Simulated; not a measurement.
## NbAs: the effect of functional

Crystal: NbAs.

```
Nb As
1.0
    -1.75970    1.75970    5.95454
     1.75970   -1.75970    5.95454
     1.75970    1.75970   -5.95454
Nb As
2 2
Cartesian
  0.0000 1.7597 0.0000
  0.0000 0.0000 8.9318
  0.0000 1.7597 4.9542
  0.0000 0.0000 1.9769
```

The cell isn't the ideal one: volume scaled by 1.06.

Alike in all runs:

* Program: an electronic-structure code
* Task: single point
* Potentials or basis: all-electron LAPW, scalar-relativistic
* Basis error allowed: 0.002 eV/atom
* k mesh: 11 × 11 × 11
* Occupations: fermi-dirac, width 0.05 eV
* Spin: no spin polarisation

Task: One run gave: pressure -10.9 GPa; largest force 0.22 eV/Å. Which functional did it use?
A. r2SCAN
B. LDA
C. PBEsol

Result: C.

| functional | cutoff | pressure (GPa) | largest force (eV/Å) |
| --- | --- | --- | --- |
| LDA | 235 eV (chosen from the basis error) | -13.8 | 0.21 |
| PBEsol | 236 eV (chosen from the basis error) | -10.9 | 0.22 |
| r2SCAN | 236 eV (chosen from the basis error) | -7.4 | 0.21 |

Runs at the PBE level aren't shown here.

Wall times with 4 atoms in the input: PBEsol single point, 2.5 min; LDA single point, 2.6 min; r2SCAN single point, 3 min. They ran on 2 threads of Arm Neoverse V1. This isn't a like-for-like benchmark. The hosts were shared, so the times are rough. The program was a development build.
